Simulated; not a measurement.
Clusters are cut from relaxed bulk TiC (Fm-3m, 10.17 Å³/atom, gap on the mesh 0.00 eV) and relaxed in a periodic box with vacuum; the excess energy counts from that bulk.

Method: DFT PBE, scalar-relativistic, plane waves, PAW.

Cutoff 420 eV; k points 1×1×1 on the computed 6-atom cell (Γ-centred); Gaussian smearing, width 0.05 eV; collinear spin from starting moments 1.2 0.4 1.2 0.4 1.2 0.4 μB.

Start (Ti3C3, sphere cut, shaken):

```xyz
6
Lattice="10.7000 0.0000 0.0000 0.0000 11.0000 0.0000 0.0000 0.0000 11.3000" Properties=species:S:1:pos:R:3 pbc="T T T"
Ti    4.2613    4.5228    4.4865
C     6.4269    4.3200    4.5278
Ti    4.2891    6.5753    6.7404
C     6.4802    6.6228    6.7373
Ti    6.4785    6.6145    4.5968
C     4.1920    6.5991    4.6123
```

Q: What does the relaxation give?

A: The free energy falls by 662 meV/atom.

* excess energy (eV per host atom): 2.643
* gap on the mesh (eV): 0.65
* size of the moment (μB per cell): 2.00

Relaxed structure:
```
CELL_PARAMETERS angstrom
10.70000 0.00000 0.00000
0.00000 11.00000 0.00000
0.00000 0.00000 11.30000
ATOMIC_POSITIONS crystal
Ti 0.40907 0.43521 0.36676
C 0.55086 0.41730 0.46723
Ti 0.45247 0.53062 0.57759
C 0.59172 0.63227 0.56875
Ti 0.59488 0.58865 0.40916
C 0.40361 0.60091 0.41593
```

Each run keeps its start's symmetry and one magnetic start, so lower states can exist.

The run took 52 s on 4 threads of Intel(R) Xeon(R) 6975P-C (Granite Rapids) (shared host), peak memory 1.1 GiB.